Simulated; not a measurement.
**Random displacements in GaN**

Theory: DFT PBE, scalar-relativistic, plane waves, PAW. Settings: plane waves to 420 eV, k-mesh 12×12×6 (Γ-centred), Gaussian smearing 0.05 eV. No spin polarisation. Energies are free energies at this smearing, counted from the undisturbed cell; pressure is positive in compression.

Zero of the scan (as given, not relaxed at this level):

```yaml
crystal:
  lattice:
    - [3.18000, 0.00000, 0.00000]
    - [-1.59000, 2.75396, 0.00000]
    - [0.00000, 0.00000, 5.16600]
  atoms:
    - { symbol: Ga, position: [0.33333, 0.66667, 0.00000] }
    - { symbol: Ga, position: [0.66667, 0.33333, 0.50000] }
    - { symbol: N, position: [0.33333, 0.66667, 0.37500] }
    - { symbol: N, position: [0.66667, 0.33333, 0.87500] }
```

The atoms are displaced (Å, in the unstrained cell):

| atom | ux | uy | uz |
| --- | --- | --- | --- |
| Ga1 | 0.008 | 0.026 | -0.020 |
| Ga2 | -0.050 | -0.039 | 0.034 |
| N3 | 0.053 | 0.016 | -0.007 |
| N4 | -0.012 | -0.002 | -0.007 |

Strain (Voigt, engineering shear): (-0.0403, 0.0656, -0.0715, -0.0185, 0.0037, 0.0265).

What are the energy change, the stress and the forces?

ΔE = 230.7 meV/atom; stress (xx, yy, zz, yz, xz, xy; compression positive) (22.18, -6.04, 56.43, 2.78, 1.43, -8.18) GPa; gap on the mesh 1.89 eV.
```csv
atom,Fx (eV/Å),Fy,Fz
Ga1,-0.65,0.58,-1.03
Ga2,1.25,-0.30,-3.23
N3,-1.33,0.48,1.67
N4,0.73,-0.76,2.59
```

Cost: 1 run of about 0.77 core-minutes, on AMD EPYC 7R43 (Zen 3) (shared hosts).